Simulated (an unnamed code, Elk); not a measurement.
# Core-level binding energy of K in KF

```yaml
crystal:
  lattice:
    - [0.00000, 2.67185, 2.67185]
    - [2.67185, 0.00000, 2.67185]
    - [2.67185, 2.67185, 0.00000]
  atoms:
    - { symbol: K, position: [0.00000, 0.00000, 0.00000] }
    - { symbol: F, position: [0.50000, 0.50000, 0.50000] }
```

The cell is entry 1010978 of the Crystallography Open Database, unrelaxed.

Computed with Elk 11.2.3 (with local patches); functional PBE, scalar-relativistic. Settings: a Γ-centred 7×7×7 k mesh, Fermi–Dirac smearing of 0.027 eV, R·Kmax = 7, lmax = 8, sphere radii K 2.61, F 2.18 bohr, no spin polarisation. Methods: all-electron APW+lo with Dirac cores.

Elk's basis wasn't converged run by run; on seven test crystals its gaps without spin–orbit coupling lay within 0.04 eV of a second all-electron code.

Part or all of an electron is taken from a core state of atom 1 (K) and put into the lowest empty bands, so the cell stays neutral. The hole repeats at 3.8 Å and is shared by both spins, which makes its energy higher than that of a spin-polarised hole, most of all for deep s shells.

| hole | ground-state level below the valence top (eV) | ΔE per electron (eV) | level below the new Fermi level (eV) | valence charge drawn into the sphere (e) |
| --- | --- | --- | --- | --- |
| 0.50 in 2p3/2 | 269.62 | 285.48 | 294.41 | 0.239 |
| 1.00 in 2p3/2 | 269.62 | ? | 310.90 | 0.579 |

Give the missing entry: row "1.00 in 2p3/2", column "ΔE per electron (eV)".

294.06.

What does the unnamed code give on PAW files with a hole dataset, in the same cell and mesh (cutoff 420 eV, files made under PBE, valence without spin)?

2p 293.79 eV. For p, d and f shells these are weighted means of the spin–orbit lines, which lie above the line of higher j. The two programs treat the hole's spin and the core's relativity in different ways, so their absolute values needn't agree.

Replace the atom by Ca (the equivalent core). How alike is the screening?

The sphere gains 0.529 e over the ground state, against 0.579 e of valence charge with the whole hole.

Wall times with 2 atoms in the input: unnamed code, 2.3 s, on one thread of Arm Neoverse V2. Time covers all that its run computed. The hosts were shared, so the times are rough. The unnamed code was a development build.
